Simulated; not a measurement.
# ZrO2 with Sc replacing Zr: Gradients around a point defect

Defect: Sc replacing Zr, cell charge -1, 48 atoms; a supercell of ZrO2 (baddeleyite type, P2_1/c) built from a refined structure from the COD, with the ions relaxed around the defect (PBE).

```yaml
crystal:
  lattice:
    - [-5.98848, 5.20869, 5.24199]
    - [4.29560, -5.20869, 5.24199]
    - [5.98848, 5.20869, -5.24199]
  atoms:
    - { symbol: Sc, position: [0.12335, 0.23979, 0.15702] }
    - { symbol: Zr, position: [0.62633, 0.74305, 0.15877] }
    - { symbol: Zr, position: [0.62625, 0.24361, 0.65964] }
    - { symbol: Zr, position: [0.12544, 0.74285, 0.65992] }
    - { symbol: Zr, position: [0.41295, 0.50431, 0.62777] }
    - { symbol: Zr, position: [0.91676, 0.00583, 0.63456] }
    - { symbol: Zr, position: [0.91879, 0.50565, 0.13292] }
    - { symbol: Zr, position: [0.41636, 0.01065, 0.13510] }
    - { symbol: Zr, position: [0.87503, 0.76055, 0.84234] }
    - { symbol: Zr, position: [0.37369, 0.25685, 0.83950] }
    - { symbol: Zr, position: [0.37321, 0.75373, 0.33975] }
    - { symbol: Zr, position: [0.87620, 0.25652, 0.33976] }
    - { symbol: Zr, position: [0.58013, 0.49060, 0.36536] }
    - { symbol: Zr, position: [0.08282, 0.99398, 0.36487] }
    - { symbol: Zr, position: [0.08442, 0.49379, 0.86934] }
    - { symbol: Zr, position: [0.58466, 0.99427, 0.86847] }
    - { symbol: O, position: [0.34051, 0.20666, 0.20612] }
    - { symbol: O, position: [0.83879, 0.70479, 0.20373] }
    - { symbol: O, position: [0.83880, 0.20554, 0.70470] }
    - { symbol: O, position: [0.33853, 0.70571, 0.70530] }
    - { symbol: O, position: [0.49801, 0.54403, 0.88172] }
    - { symbol: O, position: [0.99797, 0.04202, 0.88096] }
    - { symbol: O, position: [0.99979, 0.54569, 0.38429] }
    - { symbol: O, position: [0.50006, 0.04405, 0.38419] }
    - { symbol: O, position: [0.66046, 0.79480, 0.79574] }
    - { symbol: O, position: [0.16102, 0.29437, 0.79478] }
    - { symbol: O, position: [0.16252, 0.79549, 0.29769] }
    - { symbol: O, position: [0.66227, 0.29496, 0.29583] }
    - { symbol: O, position: [0.50115, 0.45550, 0.11557] }
    - { symbol: O, position: [0.00028, 0.95349, 0.11638] }
    - { symbol: O, position: [0.00083, 0.45534, 0.61702] }
    - { symbol: O, position: [0.50112, 0.95603, 0.61741] }
    - { symbol: O, position: [0.61874, 0.46373, 0.60346] }
    - { symbol: O, position: [0.11884, 0.96370, 0.60329] }
    - { symbol: O, position: [0.11967, 0.46597, 0.10346] }
    - { symbol: O, position: [0.61885, 0.96369, 0.10281] }
    - { symbol: O, position: [0.13827, 0.28661, 0.40695] }
    - { symbol: O, position: [0.63928, 0.78585, 0.40427] }
    - { symbol: O, position: [0.63915, 0.28736, 0.90467] }
    - { symbol: O, position: [0.13973, 0.78617, 0.90554] }
    - { symbol: O, position: [0.38454, 0.54058, 0.40140] }
    - { symbol: O, position: [0.88046, 0.03528, 0.39601] }
    - { symbol: O, position: [0.88150, 0.53658, 0.89713] }
    - { symbol: O, position: [0.38163, 0.03707, 0.89726] }
    - { symbol: O, position: [0.85971, 0.71121, 0.59309] }
    - { symbol: O, position: [0.36077, 0.21297, 0.59410] }
    - { symbol: O, position: [0.36142, 0.71384, 0.09525] }
    - { symbol: O, position: [0.85893, 0.21488, 0.09479] }
```

Atoms are numbered from 1 in the order listed; like atoms form one site, named after its first atom.

The defect sits at fractional position (0.1234, 0.2398, 0.1570).

Level of theory: DFT, PBE, plane waves and PAW (field gradients read without the response of the frozen cores, which leaves them typically 4 to 6 % off), scalar-relativistic, 420 eV cutoff, Γ-centred 3×4×3 k-points, Fermi–Dirac smearing 0.01 eV, cell charge -1.

C_Q = eQV_zz/h, which is 24.18 MHz for Q = 1 b and V_zz = 10²¹ V/m²; η = (V_xx − V_yy)/V_zz.

Moments used: Q(45Sc) = -220.0 mb; Q(17O) = -25.58 mb; Q(91Zr) = -176.0 mb.

Problem. List the sites by distance from the defect with their parameters.

Solution. The run is not spin-polarised.

| site | atoms alike | distance (Å) | V_zz (10²¹ V/m²) | η | C_Q (MHz) |
| --- | --- | --- | --- | --- | --- |
| Sc | 1 | 0.00 | 1.90 | 0.17 | -10.1 |
| O17 | 1 | 2.06 | 0.94 | 0.77 | -0.580 |
| O22 | 1 | 2.06 | 0.86 | 0.64 | -0.530 |
| O30 | 1 | 2.16 | 1.08 | 0.57 | -0.670 |
| O35 | 1 | 2.17 | 1.13 | 0.69 | -0.701 |
| O37 | 1 | 2.20 | -1.02 | 0.94 | 0.629 |
| O48 | 1 | 2.26 | 0.96 | 0.72 | -0.596 |
| O41 | 1 | 2.31 | -1.80 | 0.55 | 1.11 |
| Zr9 | 1 | 3.30 | 5.72 | 0.15 | -24.3 |
| Zr14 | 1 | 3.40 | 6.09 | 0.13 | -25.9 |
| Zr13 | 1 | 3.42 | 4.76 | 0.07 | -20.3 |
| Zr7 | 1 | 3.43 | 5.06 | 0.41 | -21.5 |
| Zr2 | 1 | 5.29 | 5.76 | 0.12 | -24.5 |
| O21 | 1 | 5.37 | 1.17 | 0.87 | -0.726 |

The nearest sites are listed, then the nearest (where missing) and the farthest of each element: 14 of 48 sites, with |V_zz| up to 6.30 on the others.

In the pure host the sites of O and Zr aren't cubic and carry a gradient already, which isn't given here, so their values aren't the defect's effect alone.

The impurity has 7 O at 2.06–2.31 Å.

The defect repeats with the cell of 48 atoms, so it feels its images. Zr2 and O21 lie about as near to a second image as to the first, so V_zz and η there (zeros too) aren't those beside a lone defect. A uniform background compensates the cell's charge. Without spin–orbit coupling (the program notes it for Zr) the gradients can shift by some per cent, and by up to a factor of two, as the program warns. Where η is near 1 the sign of V_zz means little.

Timing: the run behind this (48 atoms in its input) took 3.5 min on 4 threads of Intel Xeon 6975P-C (Granite Rapids), with a peak memory of 4.5 GiB. The command was `dft run input.yaml --threads 4 --pin off --max-ram 8192MiB --backend cpu --events-out ev --progress --plain --runs-dir out`. The machine was shared, and the program was a development build.
